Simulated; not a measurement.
## LiNbGeO₅, one structure, two calculations

Cell: a computed structure from the Materials Project (it need not be an observed phase).

Space group Pnma (No. 62); a = 7.8218, b = 6.7390, c = 7.5240 Å.

| site | Wyckoff | site symmetry | x | y | z |
| --- | --- | --- | --- | --- | --- |
| Li | 4a | -1 | 0.0000 | 0.0000 | 0.0000 |
| Nb | 4c | .m. | 0.1626 | 0.2500 | 0.7268 |
| Ge | 4c | .m. | 0.1309 | 0.7500 | 0.6343 |
| O13 | 8d | 1 | 0.1243 | 0.9591 | 0.7702 |
| O14 | 4c | .m. | 0.8868 | 0.2500 | 0.8394 |
| O20 | 4c | .m. | 0.5553 | 0.2500 | 0.0029 |
| O21 | 4c | .m. | 0.6848 | 0.2500 | 0.4978 |

One atom of each set is listed.

First run. The numbers come from a DFT calculation (PBE, plane waves and PAW, scalar-relativistic, 420 eV cutoff, Γ-centred 3×4×3 k-points, Fermi–Dirac smearing 0.02 eV).

```csv
site,V_zz (10²¹ V/m²),η
Li,-0.15,0.45
Nb,3.80,0.37
Ge,2.61,0.02
O13,9.67,0.22
O14,-0.97,0.68
O20,7.87,0.12
O21,9.77,0.17
```

Second run. The same atoms and settings, except that the functional is r2SCAN and the cutoff is 500 eV.

Problem. Given the first result, estimate the second.

Solution. 

```
site   V_zz     η  change of V_zz
  Li  -0.16  0.33           -0.01
  Nb   3.90  0.32           +0.10
  Ge   2.74  0.02           +0.13
 O13   9.60  0.22           -0.07
 O14  -0.91  0.73           +0.06
 O20   7.89  0.11           +0.02
 O21   9.73  0.20           -0.04
```

The largest change of V_zz is on Ge, from 2.61 to 2.74. The whole tensor moves most on Nb, by 0.51 along its most changed direction. In per cent, |V_zz| changes by +3 on Nb, +5 on Ge, -7 to 0 on O (all sites that start above 0.5).

Without spin–orbit coupling (the program notes it for Nb) the gradients can shift by some per cent, and by up to a factor of two, as the program warns. With these PAW files V_zz is typically within 2 to 3 % of all-electron values, but misses above 10 % occur on Li.
For the first run: The largest force is 0.8 eV/Å, so the atoms aren't at the calculated equilibrium and relaxing them would move these values.
For the second run: The largest force is 0.8 eV/Å, so the atoms aren't at the calculated equilibrium and relaxing them would move these values.

Cost: of two timed runs behind this (inputs of 32 atoms), the shorter needed 42 s of wall time and the longer 78 s, on one thread of Intel Xeon 6975P-C (Granite Rapids). Launch command: `dft run input.yaml --threads 1 --pin off --max-ram 2560MiB --backend cpu --events-out ev --progress --plain --runs-dir out`. The hosts were shared, and the program was a development build.
